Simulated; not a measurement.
**Two runs on InRh**

The geometry is COD entry 1539275, unchecked; take it as a test cell. The listed cell was then made from it by scaling, straining or moving an atom.

First run: DFT, PBE, PAW with the program's default frozen-core files, scalar-relativistic.

Command: `dft run input.yaml --threads 1 --pin off --max-ram 2048MiB --backend cpu --events-out ev --progress --plain --runs-dir out` The run took 4.3 s on 1 thread of Intel(R) Xeon(R) 6975P-C (Granite Rapids) (shared host), peak memory 0.49 GiB.

```yaml
crystal:
  lattice:
    - [3.196, 0.0, 0.0]
    - [0.0, 3.196, 0.0]
    - [0.0, 0.0, 3.196]
  atoms:
    - { symbol: In, position: [0.5216777222, 0.5216777222, 0.5216777222] }
    - { symbol: Rh, position: [0.0, 0.0, 0.0] }
kpoints:
  mp_grid: { grid: [10, 10, 10] }
scf:
  occupations: { method: fermi_dirac, width: 0.03 }
hamiltonian:
  xc: pbe
  pseudopotentials: { kind: paw }
output:
  forces: true
  stress: true
  eigenvalues: true
  efg: { contact_densities: true }
```

Result: converged; pressure 7.42 GPa; largest force 0.824 eV/Å; no gap on the k mesh; 6 SCF iterations.

Spin–orbit coupling is left out, though it moves levels of the heavy atoms by tenths of an eV or more.

The input is then changed:

```diff
@@ -11,7 +11,9 @@
 scf:
   occupations: { method: fermi_dirac, width: 0.03 }
+  lower_state_search: standard
 hamiltonian:
   xc: pbe
   pseudopotentials: { kind: paw }
+  hubbard: { sites: [{ species: Rh, l: d, u_eff: 1.0 }], double_counting: fll }
 output:
   forces: true
@@ -19,3 +21,7 @@
   eigenvalues: true
   efg: { contact_densities: true }
+  write_density: true
+  write_potential: true
+  elf: true
+  volumetric_format: npy
```

Question: What does the second run give?

Answer: It converged; pressure 6.92 GPa; largest force 0.811 eV/Å; no gap on the k mesh; 7 SCF iterations.
